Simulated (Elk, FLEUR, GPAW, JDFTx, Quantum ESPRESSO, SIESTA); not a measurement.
**GaAs: 6 runs at one level of theory**

```
As Ga
1.0
     0.00000    2.82685    2.82685
     2.82685    0.00000    2.82685
     2.82685    2.82685    0.00000
As Ga
1 1
Cartesian
  4.2403 4.2403 4.2403
  0.0000 0.0000 0.0000
```

Alike in all runs: task equation of state; functional LDA; k mesh 8 × 8 × 8; occupations fermi-dirac, width 0.05 eV; no spin polarisation; no spin-orbit coupling. LDA stands for any of its common fits.

| program and potentials | plane-wave cutoff (eV) | notes | equilibrium volume (Å³/atom) | bulk modulus (GPa) |
| --- | --- | --- | --- | --- |
| SIESTA, files PseudoDojo sr-lda-0.4.1-standard, DZP (energy shift 0.003 Ry; two zetas on semicore shells) | - | atomic basis | 22.16 | 78.0 |
| FLEUR, all-electron, FLAPW | - | - | 21.97 | 73.9 |
| JDFTx, PseudoDojo-SR-LDA-0.4.1-standard | 1088 | - | 21.96 | 74.4 |
| Elk, all-electron APW+lo, large basis | - | - | 22.00 | 74.1 |
| GPAW, the program's PAW data sets (release 1.2.1) made for this functional | 600 | - | 22.33 | 75.7 |
| Quantum ESPRESSO, PseudoDojo 0.4.1 SR LDA standard | 1088 | - | 21.96 | 74.4 |

The equilibrium volume spans 21.96 (Quantum ESPRESSO, PseudoDojo 0.4.1 SR LDA standard) to 22.33 Å³/atom (GPAW, the program's PAW data sets (release 1.2.1) made for this functional), with all-electron results at 21.97 to 22.00. The bulk modulus spans 73.9 (FLEUR, all-electron, FLAPW) to 78.0 GPa (SIESTA, files PseudoDojo sr-lda-0.4.1-standard, DZP (energy shift 0.003 Ry; two zetas on semicore shells)), with all-electron results at 73.9 to 74.1. The bulk modulus of SIESTA, files PseudoDojo sr-lda-0.4.1-standard, DZP (energy shift 0.003 Ry; two zetas on semicore shells) lies far from the others; the cause wasn't traced. Rows in atomic bases carry the error of their basis and grid, which can be large.

Differences between rows come from potentials, basis sets and numerical settings, since the functional is the same but for its coding. Runs on potential files found faulty are left out.

Wall-clock times with 2 atoms in the input, where recorded: LDA equation of state in Quantum ESPRESSO, 5.6 min on one thread. The hosts were shared with other jobs. The version of Quantum ESPRESSO was 7.5.
